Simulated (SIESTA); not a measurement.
The system is BaO.

```
CELL_PARAMETERS angstrom
0.00000 2.75000 2.75000
2.75000 0.00000 2.75000
2.75000 2.75000 0.00000
ATOMIC_POSITIONS crystal
Ba 0.00000 0.00000 0.00000
O 0.50000 0.50000 0.50000
```

Base run:

| Item | Value |
| --- | --- |
| Program | SIESTA 5.4.2 |
| Functional | PBEsol |
| Potentials or basis | PseudoDojo 0.4 standard (PBEsol files) |
| Basis | DZP (energy shift 0.003 Ry; two zetas on semicore shells; d shell added on Ba) |
| Grid cutoff | 800 Ry |
| Energy shift | 0.003 Ry |
| k mesh | 8 × 8 × 8 |
| Occupations | fermi-dirac, width 0.05 eV |
| Spin | no spin polarisation |

Its results: band gap on the k mesh 1.77 eV, direct; pressure 0.5 GPa.

Task: The run is repeated on the same cell with these changes: functional from PBEsol to LDA; potentials or basis from PseudoDojo 0.4 standard (PBEsol files) to PseudoDojo 0.4 standard (LDA files). What comes out?

Result: Band gap on the k mesh 1.74 eV, direct; pressure -2.0 GPa.

Caveats: this set's barium file shifts pressures by up to 1 GPa against other sets; spin-orbit coupling is left out, which moves the levels of the heavy elements; the basis of atomic orbitals isn't converged, which shifts pressures, moduli and gaps.

Wall time of the runs with 2 atoms in the input: PBEsol single point, 50 s on one thread of Arm Neoverse V1; LDA band structure, 1.7 min on one thread of AMD EPYC 7571. Launch command of the longer: `siesta BaO.fdf > BaO.out 2>&1`. This isn't a like-for-like benchmark. The hosts were shared, so the times are rough.
